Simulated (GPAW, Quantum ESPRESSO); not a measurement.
This is a calculation of PPt for GPAW 26.7.0 (ASE script). Atoms were shifted at random by some hundredths of an Å from the given cell, which wasn't relaxed again for these runs. The cell comes from a database or a generator and needn't be the stable form of this composition.

Contents of run.py:

```python
from ase import Atoms
from ase.dft.bandgap import bandgap
from ase.io import write
from ase.units import GPa
from gpaw import GPAW, PW

atoms = Atoms(['Pt', 'Pt', 'P', 'P'],
              cell=[[3.7430278549, 0.0, 0.0],
                    [-1.8715139275, 3.2415572094, 0.0],
                    [0.0, 0.0, 6.353743]],
              scaled_positions=[[0.325834, 0.658193, 0.375355],
                                [0.667647, 0.333608, 0.86749],
                                [0.321404, 0.669741, -0.00323],
                                [0.670241, 0.340181, 0.503636]],
              pbc=True)

calc = GPAW(mode=PW(600),
            xc='PBE',
            kpts={'size': (8, 8, 4), 'gamma': True},
            occupations={'name': 'fermi-dirac', 'width': 0.05},
            nbands=38,
            convergence={'density': 1e-05, 'energy': 1e-05},
            maxiter=150,
            txt='gpaw.txt')
atoms.calc = calc
energy = atoms.get_potential_energy()
forces = atoms.get_forces()
stress = atoms.get_stress()
calc.write('gs.gpw')
write('result.traj', atoms)
print(f'Energy: {energy:.6f} eV')
print('Forces (eV/A):')
print(forces.round(4))
print('Stress (GPa):', (stress / GPa).round(3))
print('Fermi level:', round(calc.get_fermi_level(), 4), 'eV')
print(f'Gap: {bandgap(calc)[0]:.4f} eV, direct: {bandgap(calc, direct=True)[0]:.4f} eV')
```

Potentials or basis: GPAW PAW data sets (gpaw-data 1.2.1), pw.

The run is started by

```console
$ OMP_NUM_THREADS=1 python run.py
```

Task: What does the same run look like in Quantum ESPRESSO 7.5? Potentials or basis there: SSSP 1.3 efficiency PBE, cutoff 748 eV.

Result: As run (cutoffs and basis follow the program's own potentials, and thresholds, step limits or extra output files can differ):

pw.in

```
&CONTROL
  calculation = 'scf'
  prefix = 'pwscf'
  outdir = './tmp'
  pseudo_dir = './pseudo'
  tprnfor = .true.
  tstress = .true.
  disk_io = 'nowf'
/
&SYSTEM
  ibrav = 0
  nat = 4
  ntyp = 2
  ecutwfc = 55
  ecutrho = 440
  nbnd = 30
  occupations = 'smearing'
  smearing = 'fd'
  degauss = 0.00367493
/
&ELECTRONS
  conv_thr = 8d-10
  electron_maxstep = 120
  mixing_beta = 0.5
/
ATOMIC_SPECIES
Pt   195.0840 pt_pbe_v1.4.uspp.F.UPF
P     30.9738 P.pbe-n-rrkjus_psl.1.0.0.UPF
CELL_PARAMETERS angstrom
   3.7430278549    0.0000000000    0.0000000000
  -1.8715139275    3.2415572094    0.0000000000
   0.0000000000    0.0000000000    6.3537430000
ATOMIC_POSITIONS crystal
Pt     0.3258340000    0.6581930000    0.3753550000
Pt     0.6676470000    0.3336080000    0.8674900000
P      0.3214040000    0.6697410000   -0.0032300000
P      0.6702410000    0.3401810000    0.5036360000
K_POINTS automatic
8 8 4 0 0 0
```

Potentials or basis: SSSP 1.3 efficiency PBE.

The run is started by

```bash
$ OMP_NUM_THREADS=1 pw.x -in pw.in > pw.out
```

Both were run:

|  | GPAW | Quantum ESPRESSO |
| --- | --- | --- |
| Pressure | 1.4 GPa | 0.5 GPa |
| Largest force | 0.829 eV/Å | 0.807 eV/Å |

Pressure is positive in compression.

Wall time with 4 atoms in the input: PBE single point in Quantum ESPRESSO, 5.1 min on one thread of Arm Neoverse V1. The hosts were shared with other jobs, which can slow a run.
